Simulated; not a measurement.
Coordination and ¹⁷O quadrupole coupling in ZrO₂

Cell: a Materials Project structure (computed, not necessarily an observed phase).

Space group Pbca (No. 61); a = 5.2188, b = 5.3104, c = 10.2164 Å.

| site | Wyckoff | site symmetry | x | y | z |
| --- | --- | --- | --- | --- | --- |
| Zr | 8c | 1 | 0.5409 | 0.8412 | 0.1382 |
| O9 | 8c | 1 | 0.8346 | 0.6699 | 0.0338 |
| O11 | 8c | 1 | 0.2489 | 0.0871 | 0.2246 |

One atom of each set is listed.

All values are calculated (DFT, PBE, plane waves and PAW, scalar-relativistic, 420 eV cutoff, Γ-centred 5×5×3 k-points, Fermi–Dirac smearing 0.02 eV), not measured.

Q(¹⁷O) = -25.58 mb.

(1) Order the O environments from the weakest to the strongest quadrupole coupling.
A. O11: 4 Zr at 2.19–2.23 Å
B. O9: 3 Zr at 2.06–2.15 Å

Answers

(1) B (0.724 MHz, η = 0.93), A (0.908 MHz, η = 0.18).

Like point charges on the first shell alone (each adding as 1/d³) would put O9 above O11: the covalent part of each bond and the atoms beyond the first shell count as well.

Without spin–orbit coupling (the program notes it for Zr) the gradients can shift by some per cent, and by up to a factor of two, as the program warns.

A run of the calculation behind this (24 atoms in its input) took 21 s (wall time) on one thread of AMD EPYC 9R45 (Zen 5). The command was `dft run input.yaml --threads 1 --pin off --max-ram 2560MiB --backend cpu --events-out ev --progress --plain --runs-dir out`. The host was shared with other jobs. The program was a development build.
